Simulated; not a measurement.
# Ge2Mo: the effect of functional

The system is Ge2Mo.

```
CELL_PARAMETERS angstrom
-1.63766 1.63766 4.03787
1.63766 -1.63766 4.03787
1.63766 1.63766 -4.03787
ATOMIC_POSITIONS crystal
Mo 0.00000 0.00000 0.00000
Ge 0.33833 0.33833 0.00000
Ge 0.66167 0.66167 0.00000
```

The cell comes from a database or a generator and needn't be the stable form of this composition.

The cell isn't the ideal one: volume scaled by 0.96.

Alike in all runs:

* Program: an electronic-structure code
* Task: single point
* Potentials or basis: all-electron LAPW, scalar-relativistic
* Basis error allowed: 0.002 eV/atom
* k mesh: 11 × 11 × 11
* Occupations: fermi-dirac, width 0.05 eV
* Spin: no spin polarisation

One run gave: pressure 5.5 GPa; largest force 0.19 eV/Å. Which functional did it use?
A. PBEsol
B. r2SCAN
C. LDA

A.

| functional | cutoff | pressure (GPa) | largest force (eV/Å) |
| --- | --- | --- | --- |
| LDA | 248 eV (chosen from the basis error) | 1.6 | 0.12 |
| PBEsol | 247 eV (chosen from the basis error) | 5.5 | 0.19 |
| r2SCAN | 247 eV (chosen from the basis error) | 8.0 | 0.14 |

Time and hardware: 3 timed runs behind this (inputs of 3 atoms) took 30 to 37 s of wall time each, on 2 threads of Arm Neoverse V1 or Arm Neoverse V2. The hosts were shared, so the times are rough. The program was a development build.
